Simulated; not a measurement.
SrCu2As2:

```
CELL_PARAMETERS angstrom
-2.09277 2.09277 5.41093
2.09277 -2.09277 5.41093
2.09277 2.09277 -5.41093
ATOMIC_POSITIONS crystal
Sr 0.00000 0.00000 0.00000
As 0.37027 0.37027 0.00000
As 0.62973 0.62973 0.00000
Cu 0.75000 0.25000 0.50000
Cu 0.25000 0.75000 0.50000
```

The cell is a database's computed one.

Base run:

```yaml
Program: an electronic-structure code
Functional: PBE
Potentials_or_basis: built-in PAW
Cutoff: "420 eV (not typed: the program's choice for these potentials)"
k_mesh: 9 × 9 × 9
Occupations: fermi-dirac, width 0.05 eV
Spin: no spin polarisation
```

Its results: band gap on the k mesh none (metal or under the smearing width); pressure 2.0 GPa; largest force 0.158 eV/Å.

Question: The run is repeated on the same cell with these changes: functional from PBE to PBEsol. What comes out?

Answer: Band gap on the k mesh none (metal or under the smearing width); pressure -2.2 GPa; largest force 0.026 eV/Å.

PBEsol binds more tightly than PBE, so the same cell stands under less pressure.

Caveats: the PAW data sets come from PBE, with cores solved anew for the run's functional, which leaves a small shift of forces and pressure (some runs).

Wall times with 5 atoms in the input: PBEsol band structure, 6.2 s; PBE band structure, 6.3 s. They ran on 2 threads of AMD EPYC 9R45 (Zen 5). The times give a sense of scale, and aren't a controlled comparison. The hosts were shared, so the times are rough. The program was a development build.
